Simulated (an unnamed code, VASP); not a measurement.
SnS2: VASP beside the unnamed code

File INCAR:

```
PREC = Accurate ; ENCUT = 520
EDIFF = 1E-6 ; ISMEAR = 0
SIGMA = 0.05 ; LREAL = F
LASPH = T ; NELM = 100
ALGO = Fast ; ISIF = 2
LWAVE = F ; LCHARG = F
GGA = PS ; NBANDS = 20
```

The input KPOINTS:

```
Automatic mesh
0
Gamma
  9 9 6
```

The input POSCAR:

```
SnS2
1.0
    3.5983003419      0.0000000000      0.0000000000
   -1.7991501709      3.1162195065      0.0000000000
    0.0000000000      0.0000000000      5.4940000000
Sn S
1 2
Direct
    0.0000000000      0.0000000000      0.0000000000
    0.6666666667      0.3333333333      0.2274966509
    0.3333333333      0.6666666667      0.7361000000
```

Input for the unnamed code:

```yaml
crystal:
  lattice:
    - [3.5983003419, 0.0, 0.0]
    - [-1.7991501709, 3.1162195065, 0.0]
    - [0.0, 0.0, 5.494]
  atoms:
    - { symbol: Sn, position: [0.0, 0.0, 0.0] }
    - { symbol: S, position: [0.6666666667, 0.3333333333, 0.2274966509] }
    - { symbol: S, position: [0.3333333333, 0.6666666667, 0.7361] }
basis:
  ecutwfc: 420
kpoints:
  mp_grid: { grid: [9, 9, 6] }
hamiltonian:
  xc: pbesol
scf:
  occupations: { method: gaussian, width: 0.05 }
output:
  forces: true
  stress: true
  eigenvalues: true
```

Alike in both runs: task single point; functional PBEsol; k mesh 9 × 9 × 6; occupations gaussian, width 0.05 eV; no spin polarisation.

```csv
,VASP,unnamed code
version,VASP 6.6.1,unnamed code
potentials or method,"VASP PAW PBE potentials, release 64 (Sn_d, S)","scalar-relativistic, plane waves, PAW"
plane-wave cutoff (eV),520,420
valence electrons in the cell,26,26
```

```csv
,VASP,unnamed code,unnamed code less VASP
gap on the k mesh at the Fermi level (eV),1.20,1.19,-0.015
least direct gap on the mesh (eV),1.76,1.74,-0.028
pressure (GPa),11.7,11.8,+0.10
largest component of the traceless stress (GPa),1.51,1.45,-0.058
rms of the force components (eV/Å),1.138,1.137,-0.0010
```

Atom by atom the forces differ by 0.001 eV/Å (rms over components).

Caveats: the PAW data sets were made with another functional, which shifts forces and pressure a little (VASP); spin-orbit coupling is left out, which moves the levels of the heavy elements; an odd mesh through Γ misses points on the zone boundary, where band edges often lie.

How long it took:

|  | VASP | unnamed code |
| --- | --- | --- |
| wall time | not given | 12 s |
| run on | 1 core | 1 thread |
| processor | Intel Xeon Platinum 8488C (Sapphire Rapids) | not recorded |
| launch command | `mpirun -np 1 vasp_std > vasp.out` | `dft run input.yaml --threads 1 --pin off --max-ram 1228MiB --backend cpu --events-out ev --progress --plain --runs-dir out` |

Each run was timed once on a host shared with other jobs, which can slow it. A time includes anything else that the run computed. The unnamed code was a development build. These times show the scale of the cost.
